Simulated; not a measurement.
Ti₂Ga: how the axes shrink under pressure

Ti₂Ga, P6_3/mmc, a = 4.502 Å, c = 5.456 Å. The structure is a COD entry; whether it is the stable form wasn't checked. The program: r2SCAN, PAW, 500 eV, Γ-centred 12×12×8 mesh on 6 atoms, Gaussian smearing 0.10 eV; no spin polarisation. Cell and atoms are relaxed at each pressure, and no other structure is tried, so the rows at high pressure may lie past a change of phase. y = 100 ln(c/c0) with c0 = 5.4555 Å, so nearly a change in per cent. The pressures are the targets, met within 0.02 GPa.

| P (GPa) | y | 100 ln(a/a0) |
| --- | --- | --- |
| -3.0 | ? | ? |
| 0.0 | 0.00 | 0.00 |
| 3.0 | -0.87 | -0.68 |
| 8.0 | -2.19 | -1.70 |
| 15.0 | -3.73 | -2.96 |
| 30.0 | -6.46 | -5.16 |
| 60.0 | -10.50 | -8.43 |

**Question.** Fit y = c1 P + c2 P² to the other rows, give the linear compressibility along c, and predict the missing y.

**Answer.** Least squares on the rows shown. y = −0.2662 P + 0.001528 P². The linear compressibility along c is −c1/100 = 2.66 per TPa, against 2.11 along a from the same fit to the last column (its missing entry is 0.76): the crystal is softer along c at low pressure. The runs next to zero pressure give 3.01 and 2.40, so a parabola over the whole range misstates the start. With a term in P³ added, the coefficient of P becomes -0.2962, 11 % more, which shows how far this figure hangs on the form. At P = -3.0 the fit asked for gives 0.81. The run gave 0.93, so the fit is 0.12 too low, within twice the rms miss on the fitted rows (0.11).

Timing: 7 of the runs behind this (inputs of 6 atoms) took 2 to 3.7 min of wall time each (median 2.8 min), on one thread of Intel Xeon 6975P-C (Granite Rapids) or Intel Xeon Platinum 8259CL (Skylake/Cascade Lake). Of these: r2SCAN cell relaxation, 2 min. Launch command: `dft run input.yaml --threads 1 --pin off --max-ram 2560MiB --backend cpu --events-out ev --progress --plain --runs-dir out`. The hosts were shared, so the times are rough. The program was a development build.
